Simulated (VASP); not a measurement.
Crystal: ZrO2.

```
CELL_PARAMETERS angstrom
-2.00760 2.00760 5.34589
2.00760 -2.00760 5.34589
2.00760 2.00760 -5.34589
ATOMIC_POSITIONS crystal
Zr 0.75000 0.25000 0.50000
Zr 0.00000 0.00000 0.00000
O 0.54839 0.04839 0.50000
O 0.95161 0.45161 0.50000
O 0.20161 0.20161 0.00000
O 0.79839 0.79839 0.00000
```

Measurements of this composition are mostly on another form, of space group No. 14.

```yaml
Program: VASP 6.6.1
Task: single point
Functional: PBE
Potentials_or_basis: VASP PAW PBE potentials, release 64 (Zr_sv, O)
Cutoff: 520 eV
k_mesh: 9 × 9 × 9
Occupations: fermi-dirac, width 0.05 eV
Spin: no spin polarisation
```

On this cell: pressure 2.8 GPa; largest force 0.020 eV/Å; band gap on the k mesh 3.94 eV, indirect (least direct gap 4.15 eV).

The same run follows on a disturbed copy (atoms moved at random, drawn with an rms of 0.05 Å):

```
Zr O
1.0
    -2.00760    2.00760    5.34589
     2.00760   -2.00760    5.34589
     2.00760    2.00760   -5.34589
Zr O
2 4
Cartesian
  -0.0369 1.9827 2.6839
  -0.0531 -0.0072 0.0152
  0.0450 2.0362 0.5300
  0.0175 2.0210 4.8081
  0.0263 0.0190 2.1475
  0.0229 -0.0485 8.4978
```

Q: What changes?

A: The energy moves by +14.5 meV/atom; pressure 3.5 GPa; largest force 0.872 eV/Å; band gap on the k mesh 3.99 eV, indirect (least direct gap 4.20 eV).

Forces in eV/Å, atoms in the order of the input:
```
Zr   0.672  0.415 -0.333
Zr   0.798  0.266 -0.233
O   -0.186 -0.403 -0.257
O   -0.507  0.056  0.296
O   -0.161 -0.445  0.038
O   -0.615  0.112  0.489
```

Stress tensor (GPa, compression positive):
```
 4.13 -0.08  0.30
-0.08  3.04  0.54
 0.30  0.54  3.34
```

Caveats: an odd mesh through Γ misses points on the zone boundary, where band edges often lie.

Cost: of two timed runs behind this (PBE single point; inputs of 6 atoms), the shorter needed 4.6 min of wall time and the longer 25 min, on one MPI rank of Intel Xeon Platinum 8488C (Sapphire Rapids). Launch command: `mpirun -np 1 vasp_std > vasp.out`. The hosts were shared with other jobs, which can slow a run.
